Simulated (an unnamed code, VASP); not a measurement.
**SrTe in VASP and in the unnamed code**

```
Te Sr
1.0
     4.11499    0.00000    0.00000
     0.00000    4.11499    0.00000
     0.00000    0.00000    4.11499
Te Sr
1 1
Direct
  0.50000 0.50000 0.50000
  0.00000 0.00000 0.00000
```

Change from the starting cell: volume scaled by 1.02.

Alike in both runs: task single point; functional PBE; k mesh 7 × 7 × 7; occupations fermi-dirac, width 0.05 eV; no spin polarisation.

|  | VASP | unnamed code |
| --- | --- | --- |
| version | VASP 6.6.1 | unnamed code |
| potentials or method | VASP PAW PBE potentials, release 64 (Te, Sr_sv) | unnamed-code PAW |
| plane-wave cutoff (eV) | 520 | 420 |
| valence electrons in the cell | 16 | 26 |

The unnamed code gave:

```
gap on the k mesh at the Fermi level (eV) : 0.90
least direct gap on the mesh (eV)         : 0.90
pressure (GPa)                            : -0.7
```

What did VASP give for the same quantities?

gap on the k mesh at the Fermi level (eV): 0.89; least direct gap on the mesh (eV): 0.89; pressure (GPa): -0.6.

The two sets of potentials don't hold the same shells in valence.

Caveats: spin-orbit coupling is left out, which moves the levels of the heavy elements; an odd mesh through Γ misses points on the zone boundary, where band edges often lie (VASP); odd divisions of the mesh miss points on the zone boundary, where band edges often lie, so the gap on the mesh can be too wide (unnamed code).

Time and hardware:

|  | VASP | unnamed code |
| --- | --- | --- |
| wall time | not given | 0.84 s |
| run on | 1 core | 2 threads |
| processor | Intel Xeon Platinum 8488C (Sapphire Rapids) | Arm Neoverse V2 |
| launch command | `mpirun -np 1 vasp_std > vasp.out` | `dft run input.yaml --threads 2 --pin off --max-ram 5120MiB --backend cpu --events-out ev --progress --plain --runs-dir out` |

Each run was timed once on a host shared with other jobs, which can slow it. A run may also have computed things that aren't shown. The unnamed code was a development build.
